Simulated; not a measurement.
input.yaml:

```yaml
crystal:
  lattice:
    - [4.0825183717, 0.0, 0.0]
    - [0.0, 4.0825183717, 0.0]
    - [0.0, 0.0, 7.7506646404]
  atoms:
    - { symbol: Gd, position: [0.5, 0.0, 0.652], spin: 7.0 }
    - { symbol: Gd, position: [0.0, 0.5, 0.348], spin: 7.0 }
    - { symbol: Ti, position: [0.0, 0.0, 0.0] }
    - { symbol: Ti, position: [0.5, 0.5, 0.0] }
    - { symbol: Ge, position: [0.5, 0.0, 0.237] }
    - { symbol: Ge, position: [0.0, 0.5, 0.763] }
basis:
  ecutwfc: 420
  ecutrho_ratio: 4
kpoints:
  mp_grid: { grid: [8, 8, 4] }
hamiltonian:
  xc: pbe
scf:
  occupations: { method: gaussian, width: 0.05 }
output:
  forces: true
  stress: true
  eigenvalues: true
  populations: true
magnetization:
  spin_polarized: true
relax:
  f_tol: 0.01
  max_steps: 60
  cell: { stress_tol: 0.04 }
```

Launched as:
```sh
dft run input.yaml --threads 4 --pin off --max-ram 8192MiB --backend cpu --events-out ev --progress --plain --runs-dir out
```

The chain of runs began from a cell as deposited in COD, expanded in volume.

Predict the main results.

Final volume 21.56 Å³/atom, energy lowered by 0.6 meV/atom, pressure 0.0 GPa, gap on the mesh zero (metallic), site spin moments Gd 7.12; Ti -0.48 μB (PBE, scalar-relativistic).

The output:

```
Gd: projections on atomic orbitals take those of the free atom [Kr 4d10] 4f7 5s2 5p6 5d1 6s2, of charge +0.00 (hamiltonian.pseudopotentials.projection_atoms); the dataset's partial waves leave at most 2.5e-4 of an orbital's norm unspanned inside its sphere
Pseudopotentials: kind: paw
Pseudopotential: Gd, paw, valence charge 18, recommended cutoff 420 eV (normal), Gd.paw
Pseudopotential: Ti, paw, valence charge 12, recommended cutoff 420 eV (normal), Ti.paw
Pseudopotential: Ge, paw, valence charge 14, recommended cutoff 420 eV (normal), Ge.paw
Crystal: 6 atoms, lattice volume = 129.180 Å³
Basis set: ecut = 420 eV, 2497 PW (Γ), exchange–correlation on 60×60×108 points (8 copies of the dense FFT grid, shifted against one another)
Bands: 62, of which v1, the nominal top of the filled ones, is band 44 counted from 1 (43 counted from 0)
Symmetry: 16 space group operations
Space group: P4/nmm (ITA 129), of the structure as read, at distance tolerance 5.1e-5 Å
Magnetic group: BNS 129.411 (UNI 1071), of the structure as read, at distance tolerance 5.1e-5 Å
k-points: 45 of 256
Initial density: superposition of atomic densities (chi_scale 0.1, normalization cell, long waves kept (reshape's long-wave potential 0.14 eV rms))
Starting moments: Σ|m| = 14 μB on 2 of 6 sites
Initial wavefunctions: pseudopotential atomic-orbital guess
Functional: x = pbe(κ = 0.804, μ = 0.21951), c = pbe(β = 0.06672)
```

SCF trace (energy estimate counted from the last row; the run made several SCF loops, for ionic steps, more bands or searches for a lower state, numbered loop.iteration):
| iteration | ΔE (eV) | density residual (eV) | M (μB) |
| --- | --- | --- | --- |
| 1.1 | -1.152 | 1.56e1 | 14.057 |
| 1.2 | 0.327 | 1.14e0 | 14.081 |
| 1.3 | 0.417 | 5.55e-1 | 14.094 |
| 1.4 | 0.184 | 4.16e-1 | 14.064 |
| 1.5 | 0.030 | 4.44e-2 | 13.980 |
| 1.6 | 0.006 | 6.03e-3 | 13.865 |
| 1.7 | 4.7e-03 | 3.77e-3 | 13.854 |
| 1.8 | 3.6e-03 | 1.96e-3 | 13.842 |
| 1.9 | 4.0e-03 | 2.57e-4 | 13.837 |
| 1.10 | 3.9e-03 | 3.81e-5 | 13.836 |
| 1.11 | 3.9e-03 | 3.41e-5 | 13.836 |
| 1.12 | 3.9e-03 | 1.92e-5 | 13.836 |
| 1.13 | 3.9e-03 | 3.39e-6 | 13.836 |
| … | … | … | … |
| 5.13 | 0.000 | 6.05e-11 | 13.777 |
| 5.14 | 0.000 | 1.07e-11 | 13.777 |
| 5.15 | 0.000 | 5.23e-12 | 13.777 |
| 5.16 | 0.000 | 3.50e-14 | 13.777 |

```
SCF converged after 16 iterations
Magnetization: 13.7772 μB (50.8886 up, 37.1114 down)
Absolute magnetization: 16.3620 μB (∫|ρ↑−ρ↓|, with the PAW one-centre terms)
Per-site moments (μB) at R_I (Å): [(7.12456, 1.23853), (7.12456, 1.23853), (-0.47761, 1.13389), (-0.47761, 1.13389), (-0.03390, 1.13389), (-0.03390, 1.13389)]
Free energy (F): -32257.915552 eV
E sigma→0 (E₀):  -32257.914331 eV
Entropy (-TS):   -0.002442 eV (-0.407 meV/atom)
Fermi energy:    12.833329 eV
--- Per-component energies (eV) ---
  E_band       = -508.922748
  E_kinetic    = 1578.188086
  E_local      = -10063.036585  (includes V_loc(G=0)·N_el)
  E_nonlocal   = 1429.309306
  E_hartree    = 4302.704405
  E_xc         = -816.174759
  E_vxc        = -883.737420  (∫ρ·V_xc dr)
  E_paw        = -19033.207578  (= ΣΔE_a)
  E_vpaw       = -1175.055788  (= ΣTr[D̂ρ^β])
  E_aug_tail   = 0.000848  (compensation charges beyond the density's cutoff)
  E_ewald      = -9655.696834
  E_smearing   = -0.002442  (= −TS)
--- Forces (eV/Å), atoms counted from 1 ---
  atom   1  Gd     0.00000000     0.00000000     0.00001078
  atom   2  Gd     0.00000000     0.00000000    -0.00001078
  atom   3  Ti     0.00000000     0.00000000     0.00000000
  atom   4  Ti     0.00000000     0.00000000     0.00000000
  atom   5  Ge     0.00000000     0.00000000     0.00068410
  atom   6  Ge     0.00000000     0.00000000    -0.00068410
--- Stress (GPa, compression-positive) ---
       -0.016539       0.000000       0.000000
        0.000000      -0.016539       0.000000
        0.000000       0.000000      -0.004128
  P = ⅓ Tr σ = -0.0124 GPa (-0.124 kbar)
--- Relaxed structure (4 steps of the walk, 4 accepted, 1 SCFs on fresh bases) ---
  F+E_penalty+E_count = -32257.91555196 eV   max|allowed force component| = 6.841e-4 eV/Å   (the final SCF, on the basis selected at the relaxed cell)
  cell:  # Å, volume = 129.3407 Å³
    - [4.07000, 0.0, 0.0]
    - [0.0, 4.07000, 0.0]
    - [0.0, 0.0, 7.80811]
  atoms:
    - { symbol: Gd, position: [0.5, 0.00000, 0.65372] }
    - { symbol: Gd, position: [0.00000, 0.5, 0.34628] }
    - { symbol: Ti, position: [0.00000, 0.00000, 0.00000] }
    - { symbol: Ti, position: [0.5, 0.5, 0.00000] }
    - { symbol: Ge, position: [0.5, 0.00000, 0.23667] }
    - { symbol: Ge, position: [0.00000, 0.5, 0.76333] }
--- Löwdin populations: 6 sites ---
  site symbol       q [e]    m [muB]
     0     Gd     17.7638     7.5368
     1     Gd     17.7638     7.5368
     2     Ti     11.4371    -0.6082
     3     Ti     11.4371    -0.6082
     4     Ge     14.6433    -0.0454
     5     Ge     14.6433    -0.0454
```

It ran for 2.6 min on 4 threads of Intel(R) Xeon(R) Platinum 8259CL CPU @ 2.50GHz (Skylake/Cascade Lake) (shared host), peak memory 1.2 GiB.

Total energies depend on the potentials used, so only differences within one code and one set of settings carry meaning.

Without a U the 4f levels of Gd lie too near the Fermi level, so their share of the states there, and what hangs on it, is overstated. Spin–orbit coupling, which matters for such heavy elements, is left out. Site moments are of spin, integrated over atomic spheres.
